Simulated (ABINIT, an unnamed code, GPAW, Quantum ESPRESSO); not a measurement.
## One calculation of TiMo, 4 ways

```
Mo Ti
1.0
     1.59357   -2.36042    0.00000
     1.59357    2.36042    0.00000
     0.00000    0.00000    4.25072
Mo Ti
1 1
Cartesian
  0.0211 -0.0085 0.0239
  1.5814 -0.0215 2.1206
```

The cell comes from a database or a generator and needn't be the stable form of this composition.

Atoms were shifted at random by some hundredths of an Å from the given cell, which wasn't relaxed again for these runs.

Alike in all runs: task single point; functional PBEsol; k mesh 10 × 10 × 6; occupations fermi-dirac, width 0.05 eV; no spin polarisation; no spin-orbit coupling. Pressure is positive in compression and, in plane waves, holds the error of the finite cutoff.

```csv
program and potentials,plane-wave cutoff (eV),notes,band gap (eV),pressure (GPa),largest force (eV/Å),energy over the undisturbed cell (meV/atom)
"Quantum ESPRESSO, GBRV 1.5 PBEsol",612,-,no gap,-6.90,0.249,2.81
"GPAW, PAW data sets generated for this functional",600,-,no gap,-6.69,0.252,2.85
"unnamed code, all-electron LAPW, scalar-relativistic",-,-,no gap,-6.55,0.249,-
"ABINIT, PseudoDojo NC SR PBEsol v0.4.1 standard",1143,-,no gap,-6.41,0.250,-
```

Force on atom 1 (Mo), eV/Å:

```
                           program and potentials       x       y       z
                Quantum ESPRESSO, GBRV 1.5 PBEsol  -0.199  -0.039  -0.145
GPAW, PAW data sets generated for this functional  -0.200  -0.038  -0.150
  unnamed, all-electron LAPW, scalar-relativistic  -0.199  -0.039  -0.144
  ABINIT, PseudoDojo NC SR PBEsol v0.4.1 standard  -0.200  -0.039  -0.146
```

None finds a gap. The pressure spans -6.90 (Quantum ESPRESSO, GBRV 1.5 PBEsol) to -6.41 GPa (ABINIT, PseudoDojo NC SR PBEsol v0.4.1 standard), with all-electron results at -6.55.

The functional is the same throughout but for its coding, so the spread measures potentials, basis and numerics; runs on potential files found faulty are left out.

Wall-clock times with 2 atoms in the input: PBEsol single point in the unnamed code, 1.8 min on one thread. Time covers all that its run computed. The hosts were shared with other jobs. The unnamed code was a development build. The version of Quantum ESPRESSO was 7.5.
